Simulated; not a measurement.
**ScCuO2: reading a single point**

```xyz
8
Lattice="3.2890 0.0000 0.0000 -1.6445 2.8484 0.0000 0.0000 0.0000 11.5518" Properties=species:S:1:pos:R:3 pbc="T T T"
Sc    0.0000    0.0000    0.0000
Sc    0.0000    0.0000    5.7759
O    -0.0002    1.8990    1.0327
O     1.6443    0.9494    6.8086
O    -0.0002    1.8990    4.7432
O     1.6445    0.9496   10.5191
Cu   -0.0002    1.8990    2.8879
Cu    1.6443    0.9494    8.6638
```

Method: PBE, with U_eff = 2.82 eV on Cu d (all-electron-ortho-atomic projectors), collinear spin; PAW, plane waves to 420 eV, 8×8×2 Γ-centred mesh, fermi-dirac occupations (width 0.1 eV), atoms fixed.

The state carries no moments; the state need not be the lowest.

Question: Which element gives electrons and which takes them?

Answer: Bader charges in e: Sc +2.04, Cu +0.53, O -1.29. In the mean Sc gives up most and O takes most.

Question: Which atom feels the largest force, and which way?

Answer: The largest is on O3 (and as large on other atoms): 0.38 eV/Å, components (0.00, 0.00, -0.38). It makes 180° with the line to a nearest neighbour, Cu7 at 1.86 Å, pointing away from it.

Question: What is the band gap?

Answer: The gap is 2.74 eV, indirect or between spins (the least direct gap found is 2.80 eV).

Question: Describe some of the short contacts.

Answer: O–Cu at 1.86 Å: least valence density 0.80 e/Å³ and ELF 0.23 there. Sc–O at 2.16 Å: least valence density 0.44 e/Å³ and ELF 0.15 there. Both are smooth PAW fields, read partly inside the augmentation spheres.

Origin: a database entry at a rescaled volume. Caveats: the input typed no starting moments.

Run time, from a saved density: 2.5 min on 1 thread of Arm Neoverse V1, on a shared host, peak memory 1.1 GiB. The time holds forces, stress, Bader, DOS, bands, ELF.
